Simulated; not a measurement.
Te₃As₂: competing structures

Method: DFT PBE, scalar-relativistic, plane waves, PAW. Settings: cutoff 420 eV, Γ-centred meshes no coarser than 0.19 Å⁻¹ for metals and 0.3 Å⁻¹ for insulators (2π included), Gaussian smearing.

These are static lattice energies at zero pressure. The comparison covers the computed candidates alone. The k mesh leaves about 4 meV/atom of noise in metals. Weakly bound directions are ill-defined at this level, which has no dispersion term (Te3As2 C2/m). Spin–orbit coupling is left out. No run is spin-polarised.

```json
{"#": "1", "started from": "database cell", "space group": "C2/m (No. 12)", "atoms": "10", "V (Å³/atom)": "30.8", "ΔE (meV/atom)": "0", "gap on mesh (eV)": "0.47"}
{"#": "2", "started from": "sites of a reported Mg3P2 cell", "space group": "Pn-3m (No. 224)", "atoms": "10", "V (Å³/atom)": "32.9", "ΔE (meV/atom)": "318", "gap on mesh (eV)": "0.00"}
```

The lowest structure: Space group C2/m (No. 12), monoclinic, a = 15.003 Å, b = 4.070 Å, c = 10.146 Å, β = 95.8°. Te on Wyckoff site i (2 atoms of the primitive cell) has 2 As at 2.77 Å and 1 As at 2.99 Å; around Te on Wyckoff site i (2 atoms of the primitive cell) lie 1 As at 2.66 Å, 2 As at 2.98 Å and 2 As at 3.28 Å; Te on Wyckoff site i (2 atoms of the primitive cell) is coordinated by 3 As at 2.80–2.84 Å; around As on Wyckoff site i (2 atoms of the primitive cell) lie 6 Te at 2.80–2.99 Å; As on Wyckoff site i (2 atoms of the primitive cell) is coordinated by 3 Te at 2.66–2.77 Å and 2 Te at 3.28 Å. Its energy against the elements is -0.015 eV/atom. Formation energies are uncorrected and refer to the lowest elemental structures computed at the same level.

Space group C2/m (No. 12). a = 15.003 Å, b = 4.070 Å, c = 10.146 Å, α = 90.00°, β = 95.80°, γ = 90.00°
```json
{"atom": "Te", "site": "4i", "symmetry": "m", "x": "0.5422", "y": "0.5000", "z": "0.2864"}
{"atom": "Te", "site": "4i", "symmetry": "m", "x": "0.7820", "y": "0.0000", "z": "0.3355"}
{"atom": "Te", "site": "4i", "symmetry": "m", "x": "0.8697", "y": "0.5000", "z": "0.0312"}
{"atom": "As", "site": "4i", "symmetry": "m", "x": "0.7058", "y": "0.5000", "z": "0.1406"}
{"atom": "As", "site": "4i", "symmetry": "m", "x": "0.6254", "y": "0.0000", "z": "0.4376"}
```

The second: Space group Pn-3m (No. 224), cubic, a = 6.903 Å. Te is coordinated by 4 As at 2.99 Å and 4 Te at 3.45 Å; As is coordinated by 6 Te at 2.99 Å.

Time and hardware: 6 of the runs behind this (inputs of 2 to 10 atoms) took 3.1 s to 2.4 min of wall time each (median 30 s), on 1 to 4 threads of Arm Neoverse V2 or Intel Xeon 6975P-C (Granite Rapids), where recorded. Some hosts were shared, and the program was a development build.
